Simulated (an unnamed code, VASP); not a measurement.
## Cross-check of Si54C53 (V_C1) between VASP and the unnamed code

Wanted: the spread between two codes on one cell, functional and k mesh. The cell is taken from a series of runs on this material, whose earlier steps may have relaxed, scaled, displaced or heated it; both programs get it as it stands.

Program: the unnamed code. Level of theory: plane waves, with VASP 6.6.1 beside it; PBE. Results are calculated unless marked as measured.

## Step 1: The starting structure

The cell holds 107 atoms: 54 Si and 53 C. Its edges and angles: a = 9.284 Å, b = 9.284 Å, c = 15.186 Å, α = 90.0°, β = 90.0°, γ = 120.0°. It derives from SiC (SiC (P6_3mc)). Nearest the centre at fractional (0.556, 0.444, 0.542): Si47 at 1.75 Å, Si27 at 1.90 Å, Si53 at 1.93 Å, Si29 at 1.93 Å, C81 at 2.97 Å, C97 at 2.98 Å, C106 at 3.03 Å, C59 at 3.04 Å.

## Step 2: unnamed code: single point, PBE

The unnamed code runs on its PAW soft_1 files.

A single point takes one fixed geometry, so differences don't come from the geometry; what else differs is listed under the comparison.

Input file input.yaml:

```yaml
crystal:
  lattice:
    - [9.28428544, 0.0, 0.0]
    - [-4.64214272, 8.04042705, 0.0]
    - [0.0, 0.0, 15.18593236]
  atoms:
    - { symbol: Si, position: [0.11198391396, 0.22071094222, 0.83324400783] }
    - { symbol: Si, position: [0.21939383187, 0.11085197077, 0.33187861861] }
    - { symbol: Si, position: [0.22418787595, 0.11040074397, 0.66759345843] }
[... 1 atom line left out ...]
    - { symbol: Si, position: [-0.00230522652, 0.00147080388, 0.49914615314] }
[... 2 atom lines left out ...]
    - { symbol: C, position: [-0.00189773188, 0.00106277022, 0.37391379088] }
    - { symbol: C, position: [0.11217422362, 0.2205976016, 0.70775068248] }
[... 1 atom line left out ...]
    - { symbol: C, position: [0.22720002181, 0.11774681631, 0.54132584928] }
[... 5 atom lines left out ...]
    - { symbol: Si, position: [-0.00280777039, 0.33322294454, 0.49942458792] }
[... 1 atom line left out ...]
    - { symbol: C, position: [0.00078023733, 0.33181348325, 0.87443319408] }
    - { symbol: C, position: [-0.00350197663, 0.33418332444, 0.37425393] }
    - { symbol: C, position: [0.11637243443, 0.55393739638, 0.70836283705] }
[... 1 atom line left out ...]
    - { symbol: C, position: [0.22108753531, 0.44586231876, 0.54097745095] }
[... 1 atom line left out ...]
    - { symbol: Si, position: [0.11214935114, 0.88701074676, 0.833243144] }
    - { symbol: Si, position: [0.2201959104, 0.7789580642, 0.33297757954] }
    - { symbol: Si, position: [0.22341866344, 0.77573916319, 0.66692885996] }
[... 1 atom line left out ...]
    - { symbol: Si, position: [-0.00183923676, 0.66694211041, 0.49989751992] }
[... 2 atom lines left out ...]
    - { symbol: C, position: [-0.00183292967, 0.66821622287, 0.37443763266] }
    - { symbol: C, position: [0.11189866228, 0.88725662687, 0.70718977984] }
[... 1 atom line left out ...]
    - { symbol: C, position: [0.22025202755, 0.77890870167, 0.54139483743] }
[... 5 atom lines left out ...]
    - { symbol: Si, position: [0.33221416021, 0.00098634206, 0.49989714494] }
[... 1 atom line left out ...]
    - { symbol: C, position: [0.33344660964, -0.00403964037, 0.87520072729] }
    - { symbol: C, position: [0.33093923037, 0.00098300277, 0.37443619461] }
    - { symbol: C, position: [0.44280438078, 0.21266456542, 0.71187341788] }
[... 1 atom line left out ...]
    - { symbol: C, position: [0.55087127041, 0.10806462925, 0.54327296513] }
[... 2 atom lines left out ...]
    - { symbol: Si, position: [0.55307613539, 0.4460959018, 0.33293738343] }
    - { symbol: Si, position: [0.5693938557, 0.42977824431, 0.66601089118] }
[... 1 atom line left out ...]
    - { symbol: Si, position: [0.33354783073, 0.34180530088, 0.49288471044] }
[... 3 atom lines left out ...]
    - { symbol: C, position: [0.45135418853, 0.54780868607, 0.70353796352] }
[... 1 atom line left out ...]
    - { symbol: C, position: [0.44459465797, 0.55456019361, 0.04165348302] }
[... 5 atom lines left out ...]
    - { symbol: Si, position: [0.33387513157, 0.66529016282, 0.99994699146] }
[... 2 atom lines left out ...]
    - { symbol: C, position: [0.44521845914, 0.88278092027, 0.70836217953] }
[... 5 atom lines left out ...]
    - { symbol: Si, position: [0.88948421572, 0.10966381376, 0.66704606702] }
    - { symbol: Si, position: [0.7765078707, 0.22264876626, 0.16745326099] }
[... 1 atom line left out ...]
    - { symbol: Si, position: [0.66664001587, -0.00061899422, 1.00015272902] }
[... 2 atom lines left out ...]
    - { symbol: C, position: [0.77858783933, 0.22056427643, 0.70814042549] }
    - { symbol: C, position: [0.88781484884, 0.1113447497, 0.20786252471] }
    - { symbol: C, position: [0.88744462684, 0.11172014019, 0.5416856726] }
[... 2 atom lines left out ...]
    - { symbol: Si, position: [0.88376522444, 0.44533212097, 0.33560763776] }
[... 2 atom lines left out ...]
    - { symbol: Si, position: [0.66078140144, 0.3383426088, 0.51452636709] }
[... 3 atom lines left out ...]
    - { symbol: C, position: [0.78649083319, 0.55635722945, 0.71187390758] }
[... 4 atom lines left out ...]
    - { symbol: Si, position: [0.88830534774, 0.77976658161, 0.33188086814] }
    - { symbol: Si, position: [0.88875240273, 0.7749717594, 0.66759578371] }
[... 1 atom line left out ...]
    - { symbol: Si, position: [0.65737382435, 0.66563275528, 0.49288520368] }
[... 2 atom lines left out ...]
    - { symbol: C, position: [0.66558327344, 0.67163021585, 0.36977166655] }
    - { symbol: C, position: [0.77856093352, 0.88698787162, 0.70775139765] }
[... 1 atom line left out ...]
    - { symbol: C, position: [0.88141311639, 0.77196781052, 0.54132550203] }
    - { symbol: C, position: [0.77769141055, 0.88830723188, 0.0413433439] }
  host:
    repeats: [3, 3, 1]
    atoms:
      - { symbol: Si, position: [0.33333333, 0.66666667, 0.83299291] }
      - { symbol: Si, position: [0.66666667, 0.33333333, 0.33299291] }
      # ... 10 more atoms of the perfect host
basis:
  ecutwfc: 420
  xc_grid: 2
hamiltonian:
  xc: pbe
  pseudopotentials: { kind: paw, paw: { folder: soft_1 } }
kpoints:
  mp_grid: { grid: [1, 1, 1] }
scf:
  occupations: { method: fermi_dirac, width: 0.01 }
  max_iter: 60
  n_extra_bands: 235
output:
  optics:
    e_range: [0.0, 8.0]
    de: 0.025
    sigma: 0.2
    kdotp_interpolation: "off"
    nscf_kmesh: { grid: [2, 2, 2] }
checkpoint:
  read: "../q0.relax_smeared.run"
```

Command:

```bash
> dft run input.yaml --threads 4 --pin off --max-ram 11304MiB --backend cpu --events-out ev --progress --plain --runs-dir out
```

Numbers of over 12 decimals in the logs are rounded to 6 here.

The program printed:

```text
scf.n_extra_bands = 235 over 214 filled bands (N_el = 428.0): the run solves 449 bands
Engine: dft, aarch64-unknown-linux-gnu
Pseudopotentials: kind: paw
Pseudopotential: Si, paw, valence charge 4, recommended cutoff 420 eV (normal), soft_1/Si.paw
Pseudopotential: C, paw, valence charge 4, recommended cutoff 420 eV (normal), soft_1/C.paw
Functional definition: PBE
  parameter kappa = 0.804
  parameter beta = 0.066725
  exchange = pbe_x(kappa = kappa, mu = beta*pi^2/3)
  correlation = pbe_c(beta = beta)
Crystal: 107 atoms, lattice volume = 1133.624 Å³
Basis set: ecut = 420 eV, 22167 PW (Γ), exchange–correlation on 128×128×216 points (8 copies of the dense FFT grid, shifted against one another)
Bands: 449, of which v1, the nominal top of the filled ones, is band 214 counted from 1 (213 counted from 0)
Symmetry: 1 space group operations
Space group: P1 (ITA 1), of the structure as read, at distance tolerance 1.0e-4 Å
k-points: 1
Non-local potential: Si, projectors of the file, l = 0: 2, l = 1: 2, l = 2: 1
Non-local potential: C, projectors of the file, l = 0: 2, l = 1: 2, l = 2: 1
PAW form: soft (Blöchl's): semilocal exchange-correlation on the pseudo side does not see the compensation charge
PAW one-centre angular grid: Si, 110 points (default); XC on 64 Gauss nodes
PAW one-centre angular grid: C, 110 points (default); XC on 64 Gauss nodes
Initial density: read from a saved state, or passed on in memory by an earlier SCF of this step, an earlier step, the calling program or the single point that the run made first
Initial wavefunctions: those read from a saved state, or passed on in memory by an earlier step or the calling program
Functional: x = pbe(κ = 0.804, μ = 0.219515), c = pbe(β = 0.066725)
iter 1 solved again at ethr=5.95e-12 eV; its pass at ethr=3.10e-3 eV (dr2=2.55e-8 eV) is discarded
SCF iter   1: F=—  HF=-47638.453598 eV  |F-HF|=—  |Δ(HF+E_count)|=         —  Δρ=1.54e-6  dr2=2.53e-8  ethr=5.95e-12  ⟨swp⟩=25.0  Hψ=5734  notcnv=0  defer=11
preconditioner: auto → Resta (q_TF=auto, 2.319 Å⁻¹)  ε∞=3.6  [insulator: Δε(μ)=1.077 eV  Ē_g=14.212 eV  σ=0.010 eV  W_gap=1.00  n_scr=244 (ndim 8)  ℏωp=22.8 eV  f_vac=0.000  D(μ)=0.00/eV (n_scr^D=0)  ε∞_Penn≈3.6]
SCF iter   2: F=—  HF=-47638.453598 eV  |F-HF|=—  |Δ(HF+E_count)|=   1.06e-9  Δρ=9.07e-7  dr2=9.08e-9  ethr=5.91e-12  ⟨swp⟩=1.0  Hψ=517  notcnv=0  defer=10
SCF iter   3: F=—  HF=-47638.453598 eV  |F-HF|=—  |Δ(HF+E_count)|=   1.40e-9  Δρ=8.69e-8  dr2=1.26e-10  ethr=2.12e-12  ⟨swp⟩=2.0  Hψ=399  notcnv=0  defer=10
iter 4 did not close the SCF: its close was put off for the readings that it lacked (scf_convergence_deferred on its scf_iter line)
SCF iter   4: F=-47638.453598 eV  HF=-47638.453598 eV  |F-HF|=0.00e0  |Δ(HF+E_count)|=  5.82e-11  Δρ=1.63e-8  dr2=4.79e-12  ethr=1.00e-12  ⟨swp⟩=1.0  Hψ=221  notcnv=0  defer=10
iter 5 did not close the SCF: its close was put off for the readings that it lacked (scf_convergence_deferred on its scf_iter line)
SCF iter   5: F=-47638.453598 eV  HF=-47638.453598 eV  |F-HF|=0.00e0  |Δ(HF+E_count)|=  1.46e-11  Δρ=4.17e-9  dr2=4.77e-13  ethr=1.00e-12  ⟨swp⟩=1.0  Hψ=221  notcnv=0  defer=10
iter 6 did not close the SCF: its close was put off for the readings that it lacked (scf_convergence_deferred on its scf_iter line)
SCF iter   6: F=-47638.453598 eV  HF=-47638.453598 eV  |F-HF|=0.00e0  |Δ(HF+E_count)|=    0.00e0  Δρ=1.35e-9  dr2=3.83e-14  ethr=1.00e-12  ⟨swp⟩=1.0  Hψ=221  notcnv=0  defer=10
iter 7 did not close the SCF: its close was put off for the readings that it lacked (scf_convergence_deferred on its scf_iter line)
SCF iter   7: F=-47638.453598 eV  HF=-47638.453598 eV  |F-HF|=1.46e-11  |Δ(HF+E_count)|=  1.46e-11  Δρ=6.71e-10  dr2=7.89e-15  ethr=1.00e-12  ⟨swp⟩=1.0  Hψ=221  notcnv=0  defer=10
SCF iter   8: F=-47638.453598 eV  HF=-47638.453598 eV  |F-HF|=1.46e-11  |Δ(HF+E_count)|=  1.46e-11  Δρ=1.30e-10  dr2=7.57e-16  ethr=1.00e-12  ⟨swp⟩=15.0  Hψ=2393  notcnv=0
SCF 1 converged in 8 iterations: F = -47638.453598 eV  dr2 = 7.57e-16
  greatest PAW one-centre occupation: 0.642 electrons in one spin orbital (limit 2), on the C atom at site 102 (counted from 0), in its partial waves of l = 0
NSCF: frozen V_eff on 8 k-points
NSCF: frozen V_eff on 1 k-points
[...]
SCF converged after 8 iterations
Free energy (F): -47638.453598 eV
Harris-Foulkes:  -47638.453598 eV  (|F-HF|=1.46e-11)
Internal energy: -47638.453598 eV  (E = F + TS)
E sigma→0 (E₀):  -47638.453598 eV
Fermi energy:    11.227664 eV
--- Per-component energies (eV) ---
  E_band       = 1489.657670
  E_kinetic    = 7109.983729
  E_local      = -5332.772722  (includes V_loc(G=0)·N_el)
  E_nonlocal   = 2392.810228
  E_hartree    = 1804.493965
  E_xc         = -5640.857887
  E_vxc        = -5788.421916  (∫ρ·V_xc dr)
  E_paw        = -32929.633170  (= ΣΔE_a)
  E_vpaw       = -500.932397  (= ΣTr[D̂ρ^β])
  E_aug_tail   = 0.002817  (compensation charges beyond the density's cutoff)
  E_ewald      = -15042.480558
  E_smearing   = -0.000000  (= −TS)
  E_closure    = 0.000000  (closes the sum)
  Σ components = -47638.453598   (vs F -47638.453598, Δ=0.00e0)
--- Band table (eV) ---
  k-point 0: bands = [... 210 lower, 9.2203, 9.2911, 9.3049, 10.6890, 11.7663, 11.8320, 12.0622, 12.0842, ... 231 higher]
```

It took 7.9 min on 4 threads of Arm Neoverse V2, shared host; peak memory 8.5 GiB.

## Step 3: VASP: single point, PBE

The same cell, functional, mesh and smearing now go to VASP, with its own data sets.

Lines of VASP's logs that name or quote its potential files are left out.

Input file INCAR:

```
SYSTEM = Si54C53
PREC = Accurate
ENCUT = 520
EDIFF = 1E-7
ISMEAR = -1
SIGMA = 0.01
LREAL = Auto
LASPH = .TRUE.
NELM = 60
ALGO = Normal
ISIF = 2
LWAVE = .FALSE.
LCHARG = .FALSE.
GGA = PE
NBANDS = 273
LUSENCCL = .FALSE.
```

Input file POSCAR:

```
Si54C53
1.0
    9.2842854400      0.0000000000      0.0000000000
   -4.6421427200      8.0404270500      0.0000000000
    0.0000000000      0.0000000000     15.1859323600
Si C
54 53
Direct
    0.1119839140      0.2207109422      0.8332440078
    0.2193938319      0.1108519708      0.3318786186
    0.2241878760      0.1104007440      0.6675934584
[... 1 atom line left out ...]
   -0.0023052265      0.0014708039      0.4991461531
[... 2 atom lines left out ...]
    0.2180169493      0.4458955710      0.3314218895
    0.2266512700      0.4421136780      0.6662162343
[... 1 atom line left out ...]
   -0.0028077704      0.3332229445      0.4994245879
[... 5 atom lines left out ...]
   -0.0018392368      0.6669421104      0.4998975199
[... 1 atom line left out ...]
    0.4445433799      0.2182508149      0.8350516805
    0.5538345625      0.1154007551      0.3356126788
    0.5545621194      0.1053479007      0.6686031696
[... 1 atom line left out ...]
    0.3322141602      0.0009863421      0.4998971449
[... 1 atom line left out ...]
    0.4477825551      0.5513726108      0.8313400916
    0.5530761354      0.4460959018      0.3329373834
    0.5693938557      0.4297782443      0.6660108912
[... 1 atom line left out ...]
    0.3335478307      0.3418053009      0.4928847104
[... 2 atom lines left out ...]
    0.5532718833      0.7811469805      0.3314238816
    0.5570494602      0.7725083860      0.6662181480
[... 1 atom line left out ...]
    0.3307259682      0.6684504955      0.4991863419
[... 5 atom lines left out ...]
    0.6659376879      0.0019698308      0.4994268260
[... 1 atom line left out ...]
    0.7809185149      0.5546171993      0.8350526289
    0.8837652244      0.4453321210      0.3356076378
    0.8938045249      0.4445972044      0.6686076584
[... 1 atom line left out ...]
    0.6607814014      0.3383426088      0.5145263671
[... 2 atom lines left out ...]
    0.8883053477      0.7797665816      0.3318808681
    0.8887524027      0.7749717594      0.6675957837
[... 1 atom line left out ...]
    0.6573738244      0.6656327553      0.4928852037
[... 3 atom lines left out ...]
    0.1121742236      0.2205976016      0.7077506825
[... 1 atom line left out ...]
    0.2272000218      0.1177468163      0.5413258493
[... 5 atom lines left out ...]
    0.2210875353      0.4458623188      0.5409774510
[... 2 atom lines left out ...]
   -0.0018329297      0.6682162229      0.3744376327
[... 5 atom lines left out ...]
    0.3309392304      0.0009830028      0.3744361946
    0.4428043808      0.2126645654      0.7118734179
[... 1 atom line left out ...]
    0.5508712704      0.1080646292      0.5432729651
[... 2 atom lines left out ...]
    0.3275434410      0.3335877858      0.3697750932
    0.4513541885      0.5478086861      0.7035379635
    0.5545025846      0.4446630276      0.2077007969
[... 2 atom lines left out ...]
    0.3314030334      0.6677583757      0.3735371258
[... 2 atom lines left out ...]
    0.5533157759      0.7780864478      0.5409742610
[... 3 atom lines left out ...]
    0.7785878393      0.2205642764      0.7081404255
[... 4 atom lines left out ...]
    0.6615656784      0.3375949200      0.3808443119
    0.7864908332      0.5563572294      0.7118739076
[... 1 atom line left out ...]
    0.8910713915      0.4482794012      0.5432761039
[... 2 atom lines left out ...]
    0.6655832734      0.6716302158      0.3697716666
    0.7785609335      0.8869878716      0.7077513976
[... 1 atom line left out ...]
    0.8814131164      0.7719678105      0.5413255020
    0.7776914106      0.8883072319      0.0413433439
```

Input file KPOINTS:

```
Automatic mesh
0
G
  1 1 1
  0 0 0
```

Potentials, in the order of the species: Si and C (PBE family, release 64).

Command:

```bash
> mpirun -np 1 vasp_gam > vasp.out
```

The program printed:

```text
[banner, memory and clock lines left out]
Offloading initialized ...    1 GPUs detected
[...]
LDA part: xc-table for (Slater+PW92), standard interpolation
 POSCAR, INCAR and KPOINTS ok, starting setup
[...]
entering main loop
N       E                     dE             d eps       ncg     rms          rms(c)
DAV:   1     0.258673407131E+04    0.25867E+04   -0.22476E+05   546   0.150E+03
DAV:   2    -0.604553521843E+03   -0.31913E+04   -0.30179E+04   723   0.293E+02
DAV:   3    -0.881713403550E+03   -0.27716E+03   -0.27414E+03   652   0.845E+01
DAV:   4    -0.889315961683E+03   -0.76026E+01   -0.75713E+01   644   0.155E+01
[...]
DAV:  16    -0.786679702328E+03   -0.82995E-06   -0.29047E-07   468   0.110E-03    0.148E-03
DAV:  17    -0.786679702723E+03   -0.39545E-06   -0.17957E-07   396   0.856E-04    0.686E-04
DAV:  18    -0.786679702774E+03   -0.50796E-07   -0.21316E-08   324   0.304E-04
   1 F= -.78667970E+03 E0= -.78667970E+03  d E =-.118297E-11
```

From OUTCAR (step 3):

```text
 POSITION                                       TOTAL-FORCE (eV/Angst)
 -----------------------------------------------------------------------------------
      0.01512      1.77461     12.65359         0.002420      0.000092      0.000507
      1.52232      0.89130      5.03989        -0.001083      0.006936      0.001790
      1.56893      0.88767     10.13803         0.003844     -0.000029      0.000859
     -0.01064      1.78655      2.52655        -0.001137     -0.000635      0.002310
      9.25606      0.01183      7.58000        -0.005835      0.002058     -0.003183
      4.64587      8.03381     15.18184         0.001917     -0.002138      0.002842
     -1.51617      4.45575     12.65890         0.002140     -0.002088     -0.001419
     -0.04578      3.58519      5.03295         0.004510     -0.001278      0.001937
      0.05194      3.55478     10.11711        -0.004716     -0.000316     -0.001292
     -1.56600      4.46830      2.53493         0.001370      0.000638     -0.000609
      7.71135      2.67925      7.58423         0.001007      0.000845      0.003866
      7.73865      2.67356      0.00233         0.001287      0.001030      0.001171
     -3.07640      7.13195     12.65357        -0.001992      0.001950     -0.002122
     -1.57167      6.26316      5.05657         0.001155      0.000352     -0.002113
[...]
-----------------------------------------------------------------------------------
    total drift:                               -0.038456     -0.042101      0.011256

  FREE ENERGIE OF THE ION-ELECTRON SYSTEM (eV)
  ---------------------------------------------------
  free  energy   TOTEN  =      -786.6797027739 eV

  energy  without entropy=     -786.6797027739  energy(sigma->0) =     -786.67970277
```

The run ends at a pressure of 0.49 GPa, with forces up to 0.012 eV/Å.

## Step 4: Differences

Known differences besides the potentials themselves: the cutoff is 420 eV in the unnamed code and 520 eV in VASP (PREC = Accurate, projectors in real space). Total energies have different zeros and are not compared.

The two programs side by side:

```csv
quantity,unnamed code,VASP,difference
gap on the k mesh (eV),1.077,1.075,+0.002
```

A gap on the mesh is an upper bound, since the band edges may lie between its points.

## Step 5: Summary of results

```json
{
  "difference in gap on the k mesh (single point, PBE)": "0.0022 eV"
}
```

**Reading.** The difference in gap on the k mesh is 0.0022 eV (single point, PBE), within the 0.08 eV picked in this series as the mark of a large difference. Such differences can come from data sets, numerical settings and the points named under the comparisons, not from the functional's error against experiment.

[Lines on the potential files, build, host, timing and source positions are cut from VASP's logs without a mark.]

[Logs are printed without paths, hosts, clocks, repeated set-up lines and the standing remarks that a program may print on its own settings, such as how far it seeks lower states.]

[Hosts, paths, dates, database ids (printed as entryN), source tags and the programs' standing remarks are cut or masked in the printed files.]

[VASP runs that did not converge can be left out without a line of their own.]
